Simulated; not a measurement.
## Ga2AsP at several levels of theory

One geometry, relaxed with PBE, and single points on it; plane waves with PAW potentials, scalar-relativistic unless the row names spin-orbit coupling. No spin polarisation. Meshes are on the primitive cell of 4 atoms. Gaps are the least over mesh and band path; pressure is positive in compression. Smearing is Gaussian, 0.02 eV.

```xyz
4
Lattice="1.9882 1.1479 6.4974 -1.9882 1.1479 6.4974 0.0000 -2.2958 6.4974" Properties=species:S:1:pos:R:3 pbc="T T T"
Ga    0.0000    0.0000   19.4427
Ga    0.0000    0.0000    9.7973
P     0.0000    0.0000   12.1836
As    0.0000    0.0000    2.4337
```

```tsv
level	cutoff (eV)	k mesh	gap (eV)	pressure (GPa)	rough cost with bands (core-min)
PBE	420	9×9×9	0.73	0.0	2.7
```

Task: What do r2SCAN, PBE with spin-orbit coupling, PBEsol give on the same cell?

Result:
```tsv
level	cutoff (eV)	k mesh	gap (eV)	pressure (GPa)	rough cost with bands (core-min)
r2SCAN	500	9×9×9	1.20	-2.6	5
PBE with spin-orbit coupling	420	9×9×9	0.64	0.0	4
PBEsol	420	9×9×9	0.66	-2.9	2.7
```

Hardware used for the timed runs behind this: one thread of Arm Neoverse V1. The hosts were shared with other jobs. The program was a development build.
